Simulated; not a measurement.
The system is WO3.

```xyz
12
Lattice="7.2980 0.0000 0.0000 -3.6490 6.3203 0.0000 0.0000 0.0000 3.8990" Properties=species:S:1:pos:R:3 pbc="T T T"
W    -1.8245    3.1601    0.0000
W     1.8245    3.1601    0.0000
W     3.6490    0.0000    0.0000
O     2.3208    1.3399    0.0000
O    -1.3282    4.9804    0.0000
O     3.6490    3.6405    0.0000
O     1.3282    4.9804    0.0000
O     4.9772    1.3399    0.0000
O     0.0000    2.6798    0.0000
O    -1.8245    3.1601    1.9495
O     1.8245    3.1601    1.9495
O     3.6490    0.0000    1.9495
```

| Item | Value |
| --- | --- |
| Program | unnamed code |
| Task | relaxation of cell and atoms |
| Functional | revPBE |
| Dispersion | D3(BJ) |
| Potentials or basis | built-in PAW |
| Cutoff | 420 eV (not typed: the program's choice for these potentials) |
| k mesh | 4 × 4 × 7 |
| Occupations | fermi-dirac, width 0.05 eV |
| Spin | no spin polarisation |

At the start: volume 14.99 Å³/atom.

Where does the relaxation end?

It ends after 7 steps and the volume is 15.21 Å³/atom (+1.5 %); space group P6/mmm (No. 191, to 0.05 Å).

The path:
```tsv
step	energy change (eV)	largest force (eV/Å)	volume (Å³)
1	0.0000	0.1524	179.84
2	-0.2585	0.0728	182.60
3	-0.2617	0.0029	182.29
4	-0.2614	0.0006	182.38
5	-0.2751	0.0008	182.38
6	-0.2748	0.0002	182.52
7	-0.2750	0.0002	182.52
```

Final structure:
```
W O
1.0
     7.42738    0.00000    0.00000
    -3.71369    6.43230    0.00000
     0.00000    0.00000    3.82038
W O
3 9
Cartesian
  -1.8568 3.2162 0.0000
  1.8568 3.2162 0.0000
  3.7137 0.0000 0.0000
  2.3818 1.3751 0.0000
  -1.3319 5.0572 0.0000
  3.7137 3.6821 0.0000
  1.3319 5.0572 0.0000
  5.0456 1.3751 0.0000
  0.0000 2.7502 0.0000
  -1.8568 3.2162 1.9102
  1.8568 3.2162 1.9102
  3.7137 0.0000 1.9102
```

Caveat: the plane-wave basis is chosen anew once the cell has moved, so the energies of steps on either side of that aren't comparable; the pressure holds a Pulay correction of +0.5 GPa for the finite cutoff; the PAW data sets come from PBE, with cores solved anew for the run's functional, which leaves a small shift of forces and pressure.

Cost: the revPBE+D3(BJ) cell relaxation behind this (12 atoms in its input) took 1.8 min of wall time on 4 threads of Intel Xeon at 2.5 GHz (Skylake/Cascade Lake), with a peak memory of 0.66 GiB. The command was `dft run input.yaml --threads 4 --pin off --max-ram 11264MiB --backend cpu --events-out ev --progress --plain --runs-dir out`. The host was shared, so the time is rough. The program was a development build.
